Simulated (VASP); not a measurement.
# BaO (Fm-3m) in VASP: a series of runs

BaO is run at these levels: BLYP+D3(BJ); tasks: single point, relaxation of cell and atoms.

Everything below comes from runs of VASP 6.6.1. Logs are shortened: lines on timing, memory, paths and dates and some standing lists are left out, and cuts for length are marked.

### Step 1. The cell of the first run

The structure is cubic, space group Fm-3m (No. 225). The conventional cell has a = 5.542 Å, b = 5.542 Å, c = 5.542 Å, α = 90.00°, β = 90.00°, γ = 90.00°. Within 3.7 Å of Ba (site symmetry m-3m) lie 6 O at 2.77 Å. Within 3.7 Å of O (site symmetry m-3m) lie 6 Ba at 2.77 Å.

### Step 2. Single point, BLYP+D3(BJ)

The input, INCAR:

```
SYSTEM = BaO
  AGGAC = 1.0
  AGGAX = 1.0
  ALDAC = 0.0
  ALDAX = 1.0
  ALGO = Normal
  EDIFF = 1E-7
  ENCUT = 520
  GGA = B5
  ISIF = 2
  ISMEAR = 0
  IVDW = 12
  LASPH = .TRUE.
  LCHARG = .TRUE.
  LELF = .TRUE.
  LREAL = .FALSE.
  LVHAR = .TRUE.
  LWAVE = .FALSE.
  NBANDS = 15
  NELM = 80
  PREC = Accurate
  SIGMA = 0.02
  VDW_A1 = 0.4298
  VDW_A2 = 4.2359
  VDW_S6 = 1.0
  VDW_S8 = 2.6996
```

The input, KPOINTS:

```
k-points
0
G
  8 8 8
  0 0 0
```

The input, POSCAR:

```
BaO
1.0
    0.0000000000      2.7707870454      2.7707870454
    2.7707870454      0.0000000000      2.7707870454
    2.7707870454      2.7707870454      0.0000000000
Ba O
1 1
Direct
    0.0000000000      0.0000000000      0.0000000000
    0.5000000000      0.5000000000      0.5000000000
```

Potentials or basis: VASP PAW PBE potentials, release 64 (Ba_sv, O).

Command:

```sh
> cat potpaw_PBE.64/Ba_sv/POTCAR potpaw_PBE.64/O/POTCAR > POTCAR
> mpirun -np 1 vasp_std > vasp.out
```

OUTCAR:

```text
SYSTEM = BaO
   EDIFF = 1E-7
   ENCUT = 520
   GGA = B5
   ISIF = 2
   ISMEAR = 0
   IVDW = 12
   LASPH = .TRUE.
   LREAL = .FALSE.
   NELM = 80
   PREC = Accurate
 IVDW          = 12

 ion  position               nearest neighbor table
   1  0.000  0.000  0.000-   2 2.77   2 2.77   2 2.77   2 2.77   2 2.77   2 2.77
   2  0.500  0.500  0.500-   1 2.77   1 2.77   1 2.77   1 2.77   1 2.77   1 2.77

  LATTYP: Found a face centered cubic cell.
 ALAT       =     5.5415740908

  Lattice vectors:

 A1 = (   0.0000000000,   2.7707870454,   2.7707870454)
 A2 = (   2.7707870454,   0.0000000000,   2.7707870454)
 A3 = (   2.7707870454,   2.7707870454,   0.0000000000)

Analysis of symmetry for initial positions (statically):
=====================================================================
 Subroutine PRICEL returns:
 Original cell was already a primitive cell.

 Routine SETGRP: Setting up the symmetry group for a
 face centered cubic supercell.

 Subroutine GETGRP returns: Found 48 space group operations
 (whereof 48 operations were pure point group operations)
 out of a pool of 48 trial point group operations.

The static configuration has the point symmetry O_h .

Analysis of symmetry for dynamics (positions and initial velocities):
=====================================================================
 Subroutine PRICEL returns:
 Original cell was already a primitive cell.

 Routine SETGRP: Setting up the symmetry group for a
 face centered cubic supercell.

 Subroutine GETGRP returns: Found 48 space group operations
 (whereof 48 operations were pure point group operations)
 out of a pool of 48 trial point group operations.

The dynamic configuration has the point symmetry O_h .

 Subroutine INISYM returns: Found 48 space group operations
 (whereof 48 operations are pure point group operations),
 and found     1 'primitive' translations

----------------------------------------------------------------------------------------

                                     Primitive cell

  volume of cell :      42.5441

  direct lattice vectors                    reciprocal lattice vectors
     0.000000000  2.770787045  2.770787045    -0.180454142  0.180454142  0.180454142
     2.770787045  0.000000000  2.770787045     0.180454142 -0.180454142  0.180454142
     2.770787045  2.770787045  0.000000000     0.180454142  0.180454142 -0.180454142

  length of vectors
     3.918484618  3.918484618  3.918484618     0.312555743  0.312555743  0.312555743

  position of ions in fractional coordinates (direct lattice)
     0.000000000  0.000000000  0.000000000
     0.500000000  0.500000000  0.500000000

  ion indices of the primitive-cell ions
   primitive index   ion index
                 1           1
                 2           2

----------------------------------------------------------------------------------------

 KPOINTS: k-points

Automatic generation of k-mesh.
 Grid dimensions read from file:
 generate k-points for:    8    8    8

 Generating k-lattice:

  Cartesian coordinates                     Fractional coordinates (reciprocal lattice)
    -0.022556768  0.022556768  0.022556768     0.125000000  0.000000000  0.000000000
     0.022556768 -0.022556768  0.022556768     0.000000000  0.125000000  0.000000000
     0.022556768  0.022556768 -0.022556768     0.000000000  0.000000000  0.125000000

  Length of vectors
     0.039069468  0.039069468  0.039069468

  Shift w.r.t. Gamma in fractional coordinates (k-lattice)
     0.000000000  0.000000000  0.000000000

 Subroutine IBZKPT returns following result:
 ===========================================

 Found     29 irreducible k-points:

 Following reciprocal coordinates:
            Coordinates               Weight
  0.000000  0.000000  0.000000      1.000000
  0.125000  0.000000  0.000000      8.000000
  0.250000  0.000000  0.000000      8.000000
  0.375000  0.000000  0.000000      8.000000
  0.500000  0.000000  0.000000      4.000000
  0.125000  0.125000  0.000000      6.000000
[... 16 lines left out ...]
  0.500000  0.250000  0.125000     48.000000
 -0.375000  0.250000  0.125000     24.000000
 [... further k-points ...]
   k-points           NKPTS =     29   k-points in BZ     NKDIM =     29   number of bands    NBANDS=     15
   number of dos      NEDOS =    301   number of ions     NIONS =      2
   total plane-waves  NPLWV =  27000
   dimension x,y,z NGX =    30 NGY =   30 NGZ =   30
   dimension x,y,z NGXF=    60 NGYF=   60 NGZF=   60
   ions per type =               1   1
   NGX,Y,Z   is equivalent  to a cutoff of  12.73, 12.73, 12.73 a.u.
   NGXF,Y,Z  is equivalent  to a cutoff of  25.46, 25.46, 25.46 a.u.
 SYSTEM =  BaO
   PREC   = accura    normal or accurate (medium, high low for compatibility)
   ISTART =      0    job   : 0-new  1-cont  2-samecut
   ICHARG =      2    charge: 1-file 2-atom 10-const
   ISPIN  =      1    spin polarized calculation?
   LNONCOLLINEAR =      F non collinear calculations
   LSORBIT =      F    spin-orbit coupling
   LASPH  =      T    aspherical Exc in radial PAW
   ENCUT  =  520.0 eV  38.22 Ry    6.18 a.u.   7.29  7.29  7.29*2*pi/ulx,y,z
   NELM   =     80;   NELMIN=  2; NELMDL= -5     # of ELM steps
   EDIFF  = 0.1E-06   stopping-criterion for ELM
   LREAL  =      F    real-space projection
   EDIFFG = 0.1E-05   stopping-criterion for IOM
   NSW    =      0    number of steps for IOM
   IBRION =     -1    ionic relax: 0-MD 1-quasi-New 2-CG
   NFREE  =      0    steps in history (QN), initial steepest desc. (CG)
   ISIF   =      2    stress and relaxation
   ISYM   =      2    0-nonsym 1-usesym 2-fastsym
   POTIM  = 0.5000    time-step for ionic-motion
   TEBEG  =    0.0;   TEEND  =   0.0 temperature during run
   PSTRESS=    0.0 pullay stress
   NELECT =      16.0000    total number of electrons
   NUPDOWN=      -1.0000    fix difference up-down
   EMIN   =  10.00;   EMAX   =-10.00  energy-range for DOS
   EFERMI =   0.00;   METHOD = LEGACY
   ISMEAR =     0;   SIGMA  =   0.02  broadening in eV -4-tet -1-fermi 0-gaus
   EFERMI_NEDOS =   21; number of points for ismear=-14 and -15
   IALGO  =     38    algorithm
   IMIX   =      4    mixing-type and parameters
     AMIX     =   0.40;   BMIX     =  1.00
     AMIX_MAG =   1.60;   BMIX_MAG =  1.00
  volume/ion in A,a.u.               =      21.27       143.55
  Fermi-wavevector in a.u.,A,eV,Ry     =   1.181685  2.233061 18.998892  1.396379
  Thomas-Fermi vector in A             =   2.317954
   LORBIT       =      0    0 simple, 1 ext, 2 COOP (PROOUT), +10 PAW based schemes
   GGA     = B5    functional components
   LHFCALC =     F    Hartree Fock is set to
   AEXX    =    0.0000 exact exchange contribution
   IVDW    =    12    specifies the selected vdW correction
   LEPSILON=     F    determine dielectric tensor
   LRPA    =     F    only Hartree local field effects (RPA)
 non-spin polarized calculation
 Gauss-broadening in eV      SIGMA  =   0.02
  energy-cutoff  :      520.00
  volume of cell :       42.54
 maximum number of plane-waves:      1162
 NGX is ok and might be reduce to    30
   NGX = 15   NGY = 15   NGZ = 15

 number of electron      15.9999999 magnetization

 Free energy of the ion-electron system (eV)
  ---------------------------------------------------
  ext. energy  EPLUGINS =         0.00000000
  ---------------------------------------------------
  free energy    TOTEN  =       -11.17790007 eV

  energy without entropy =      -11.17790007  energy(sigma->0) =      -11.17790007

 E-fermi :   2.4683     XC(G=0):  -9.1335

 val. band max:        2.2619100881   @ k =   0.5000   0.5000   0.0000
 cond. band min:       4.3610327761   @ k =   0.5000   0.5000   0.0000
 fundamental gap:      2.0991226880
 Fermi energy:         2.4683269085

 k-point     1 :       0.0000    0.0000    0.0000
  band No.  band energies     occupation
      1     -23.6557      2.00000
      2     -12.6642      2.00000
      3      -8.1999      2.00000
      4      -8.1999      2.00000
      5      -8.1999      2.00000
      6       1.9154      2.00000
      7       1.9154      2.00000
      8       1.9154      2.00000
      9       6.0263      0.00000
     10       6.9763      0.00000
     11       6.9763      0.00000
     12       6.9763      0.00000
     13       9.2491      0.00000
     14       9.2491      0.00000
     15      12.5584      0.00000

 k-point     2 :       0.1250    0.0000    0.0000
  band No.  band energies     occupation
      1     -23.6204      2.00000
      2     -12.7723      2.00000
      3      -8.2304      2.00000
      4      -8.2179      2.00000
      5      -8.2179      2.00000
      6       1.5961      2.00000
      7       1.7191      2.00000
      8       1.7191      2.00000
      9       6.6279      0.00000
     10       6.9074      0.00000
     11       7.2625      0.00000
     12       7.2625      0.00000
     13       9.6420      0.00000
     14       9.6420      0.00000
     15      13.4790      0.00000

 k-point     3 :       0.2500    0.0000    0.0000
  band No.  band energies     occupation
      1     -23.5330      2.00000
      2     -13.0327      2.00000
      3      -8.2984      2.00000
      4      -8.2604      2.00000
      5      -8.2604      2.00000
      6       0.9884      2.00000
      7       1.2996      2.00000
      8       1.2996      2.00000
      9       6.8113      0.00000
     10       8.0354      0.00000
     11       8.0354      0.00000
     12       8.2403      0.00000
     13      10.6181      0.00000
     14      10.6181      0.00000
     15      15.4737      0.00000
[... 343 lines left out ...]
 k-point    23 :       0.5000    0.2500    0.1250
  band No.  band energies     occupation
      1     -23.3984      2.00000
      2     -13.1838      2.00000
      3      -8.7897      2.00000
      4      -8.6533      2.00000
      5      -8.3098      2.00000
      6       0.8525      2.00000
      7       1.0937      2.00000
      8       1.7122      2.00000
      9       6.4936      0.00000
     10       8.3514      0.00000
     11       9.6519      0.00000
     12       9.7884      0.00000
     13      11.7740      0.00000
     14      13.2949      0.00000
     15      15.1630      0.00000

 k-point    24 :      -0.3750    0.2500    0.1250
  band No.  band energies     occupation
      1     -23.3683      2.00000
      2     -13.2321      2.00000
      3      -8.8085      2.00000
      4      -8.7979      2.00000
      5      -8.2999      2.00000
      6       0.7499      2.00000
      7       1.3462      2.00000
      8       1.4070      2.00000
      9       7.2026      0.00000
     10       7.8123      0.00000
     11      10.1095      0.00000
     12      10.1690      0.00000
     13      12.3121      0.00000
     14      14.1440      0.00000
     15      14.4802      0.00000

 [... further k-points ...]

------------------------ aborting loop because EDIFF is reached ----------------------------------------

 Edisp (eV)   -1.10916

 E8    (eV) :    -0.8776

  FORCE on cell =-STRESS in cart. coord.  units (eV):
  Direction    XX          YY          ZZ          XY          YZ          ZX
  --------------------------------------------------------------------------------------
  -------------------------------------------------------------------------------------
  Total       0.46558     0.46558     0.46558     0.00000     0.00000     0.00000
  in kB      17.53322    17.53322    17.53322     0.00000     0.00000     0.00000
  external pressure =       17.53 kB  Pullay stress =        0.00 kB

 VOLUME and BASIS-vectors are now :
 -----------------------------------------------------------------------------
  energy-cutoff  :      520.00
  volume of cell :       42.54
      direct lattice vectors                 reciprocal lattice vectors
     0.000000000  2.770787045  2.770787045    -0.180454142  0.180454142  0.180454142
     2.770787045  0.000000000  2.770787045     0.180454142 -0.180454142  0.180454142
     2.770787045  2.770787045  0.000000000     0.180454142  0.180454142 -0.180454142

 POSITION                                       TOTAL-FORCE (eV/Angst)
 -----------------------------------------------------------------------------------
      0.00000      0.00000      0.00000         0.000000     -0.000000      0.000000
      2.77079      2.77079      2.77079        -0.000000      0.000000     -0.000000
 -----------------------------------------------------------------------------------
    total drift:                                0.000000      0.000000      0.000000

  FREE ENERGIE OF THE ION-ELECTRON SYSTEM (eV)
  ---------------------------------------------------
  free  energy   TOTEN  =       -12.2870581224 eV

  energy  without entropy=      -12.2870581224  energy(sigma->0) =      -12.28705812
```

It took 43 s on 1 thread of Intel Xeon 8259CL, shared host; peak memory 0.18 GiB.

What came out:

* Free energy: -12.2871 eV
* Pressure: 1.8 GPa
* Band gap on the k mesh: 2.10 eV, direct
* Dispersion energy per atom: -0.555 eV

Caveat: the PAW data sets were made with another functional, which shifts forces and pressure a little; spin-orbit coupling is left out, which moves the levels of the heavy elements.

### Step 3. Relaxation of cell and atoms, BLYP+D3(BJ)

This run uses another cell than the first one, of 21.73 Å³/atom, 1.021 times its volume.

The input, INCAR:

```
SYSTEM = BaO
AGGAC = 1.0 ; AGGAX = 1.0
ALDAC = 0.0 ; ALDAX = 1.0
ALGO = Normal ; EDIFF = 1E-6
EDIFFG = -0.005 ; ENCUT = 600
GGA = B5 ; IBRION = 2
ISIF = 3 ; ISMEAR = 0
IVDW = 12 ; LASPH = .True.
LCHARG = .False. ; LREAL = .False.
LWAVE = .False. ; NELM = 80
NSW = 80 ; PREC = Accurate
SIGMA = 0.02 ; VDW_A1 = 0.4298
VDW_A2 = 4.2359 ; VDW_S6 = 1.0
VDW_S8 = 2.6996
```

The input, KPOINTS:

```
k-points
0
Gamma
  8 8 8
  0 0 0
```

The input, POSCAR:

```
BaO
1.0
    0.0000000000      2.7903917095      2.7903917095
    2.7903917095      0.0000000000      2.7903917095
    2.7903917095      2.7903917095      0.0000000000
Ba O
1 1
Direct
    0.0000000000      0.0000000000      0.0000000000
    0.5000000000      0.5000000000      0.5000000000
```

Potentials or basis: VASP PAW PBE potentials, release 64 (Ba_sv, O).

Command:

```sh
> cat potpaw_PBE.64/Ba_sv/POTCAR potpaw_PBE.64/O/POTCAR > POTCAR
> mpirun -np 1 vasp_std > vasp.out
```

It took 54 s on 1 thread of Intel Xeon 8259CL, shared host; peak memory 0.19 GiB.

It converged, with:

| Quantity | Value |
| --- | --- |
| Free energy | -12.2941 eV |
| Relaxed volume | 21.76 Å³/atom |
| Relaxed cell | a = 3.948 Å, b = 3.948 Å, c = 3.948 Å, α = 60.00°, β = 60.00°, γ = 60.00° |
| Space group after relaxing (to 0.05 Å) | Fm-3m (No. 225) |
| Energy gained by relaxing | 0.0 meV/atom |
| Ionic steps | 2 |
| Pressure after relaxing | 0.0 GPa |
| Band gap on the k mesh | 2.17 eV, direct |
| Dispersion energy per atom | -0.542 eV |

Final structure:
```
Ba O
1.0
     0.00000    2.79184    2.79184
     2.79184    0.00000    2.79184
     2.79184    2.79184    0.00000
Ba O
1 1
Direct
  0.00000 0.00000 0.00000
  0.50000 0.50000 0.50000
```

Levels at points of the mesh, in eV from the valence-band top:
```tsv
k point	band 6	band 7	band 8	band 9	band 10	band 11
(0.00, 0.00, 0.00)	-0.29	-0.29	-0.29	3.67	4.72	4.72
(0.50, 0.00, 0.00)	-1.86	-1.36	-1.36	4.98	7.08	7.08
(0.50, 0.50, 0.00)	-0.13	-0.13	0.00	2.17	5.95	8.79
```

Caveat: the PAW data sets were made with another functional, which shifts forces and pressure a little; spin-orbit coupling is left out, which moves the levels of the heavy elements.
